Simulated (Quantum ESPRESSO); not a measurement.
# SmS under changes of volume

One of the cells (25.412 Å³/atom); the others are scaled copies at fixed shape and fractional positions:

```xyz
2
Lattice="0.0000 2.9400 2.9400 2.9400 0.0000 2.9400 2.9400 2.9400 0.0000" Properties=species:S:1:pos:R:3 pbc="T T T"
Sm    2.9400    2.9400    2.9400
S     0.0000    0.0000    0.0000
```

| Quantity | Value |
| --- | --- |
| Program | Quantum ESPRESSO 7.5 |
| Functional | rev-vdW-DF2 |
| Potentials or basis | SSSP 1.3 efficiency PBE |
| Cutoff | 748 eV |
| Density cutoff | 5987 eV |
| k mesh | 6 × 6 × 6 |
| Occupations | fermi-dirac, width 0.05 eV |
| Spin | collinear spin, ferromagnetic start |
| Starting moments | [5.0, 0.0] μB |

```tsv
volume (Å³/atom)	energy over the lowest point (meV/atom)	pressure (GPa)	moment (μB per cell)
23.887	0.00	0.3	5.91
24.396	1.35	-1.0	5.91
24.904	6.66	-2.1	5.92
25.412	15.49	-3.2	5.92
25.920	27.41	-4.1	5.93
26.429	42.01	-4.9	5.94
26.937	?	?	?
```

Q: What does the run at 26.937 Å³/atom give?

A: Energy over the lowest point 58.91 meV/atom; pressure -5.6 GPa; moment 5.95 μB per cell.

Worked out: A Birch-Murnaghan fit of order 3 (a polynomial in V^(-2/3)) to the other rows has its minimum at 23.98 Å³/atom with B0 = V·E''(V) = 66 GPa and B' = 5.2. It gives 58.96 meV/atom at 26.937 Å³/atom, against the run's 58.91, and -dE/dV = -5.7 GPa, against -5.6. A straight line through the other rows of the moment, of slope 0.0118 μB per Å³/atom, extrapolates to 5.94 μB, against the run's 5.95.

Energies are extrapolated to zero smearing.

Caveats: the potentials were made for another functional, which shifts forces and pressure; the magnetic or orbital state may not be the lowest; without U or exact exchange the f levels are misplaced, which can close gaps and shift moments and volumes.

Run times: 7 timed runs behind this (rev-vdW-DF2 single point; inputs of 2 atoms) took 3.2 to 4 min of wall time each (median 3.4 min), on one thread of Arm Neoverse V1. Launch command: `OMP_NUM_THREADS=1 pw.x -in pw.in > pw.out`. The hosts were shared with other jobs, which can slow a run.
